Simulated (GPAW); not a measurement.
The system is PdAu3.

```xyz
4
Lattice="4.0711 0.0000 0.0000 0.0000 4.0711 0.0000 0.0000 0.0000 4.0711" Properties=species:S:1:pos:R:3 pbc="T T T"
Au    2.0355    2.0355    0.0000
Au    2.0355    0.0000    2.0355
Au    0.0000    2.0355    2.0355
Pd    0.0000    0.0000    0.0000
```

The cell comes from a database or a generator and needn't be the stable form of this composition.

```yaml
Program: GPAW 26.7.0
Task: relaxation of cell and atoms
Functional: PBEsol
Dispersion: D3(BJ)
Potentials_or_basis: PAW data sets generated in the run's folder for this functional
Cutoff: 600 eV
Basis: pw
k_mesh: 7 × 7 × 7
Occupations: fermi-dirac, width 0.05 eV
Spin: no spin polarisation
```

At the start: pressure -8.9 GPa; volume 16.87 Å³/atom.

How do energy, volume and symmetry change on relaxing?

Over 4 steps the energy falls by 24.0 meV/atom and the volume is 16.05 Å³/atom (-4.9 %); space group Pm-3m (No. 221, to 0.05 Å).

Step by step:
```
step  energy change (eV)  largest force (eV/Å)  pressure (GPa)  volume (Å³)
   1              0.0000                0.0000           -8.89        67.47
   2             -0.0339                0.0000           -7.32        66.80
   3             -0.0951                0.0000            0.86        63.91
   4             -0.0959                0.0000           -0.07        64.20
```

Final structure:
```
CELL_PARAMETERS angstrom
4.00407 0.00000 0.00000
0.00000 4.00407 0.00000
0.00000 0.00000 4.00407
ATOMIC_POSITIONS crystal
Au 0.50000 0.50000 0.00000
Au 0.50000 0.00000 0.50000
Au 0.00000 0.50000 0.50000
Pd 0.00000 0.00000 0.00000
```

Caveat: with these Cu and Au data sets, volumes or pressures lay over 1.5 % or 2 GPa off other programs in two to four cells of ten; the real-space grid changes only in steps as the cell moves; pairwise dispersion overbinds metals, which lowers pressure and volume.

The PBEsol+D3(BJ) cell relaxation behind this (4 atoms in its input) took 2.1 min of wall time on one thread of Arm Neoverse V2. The host was shared with other jobs.
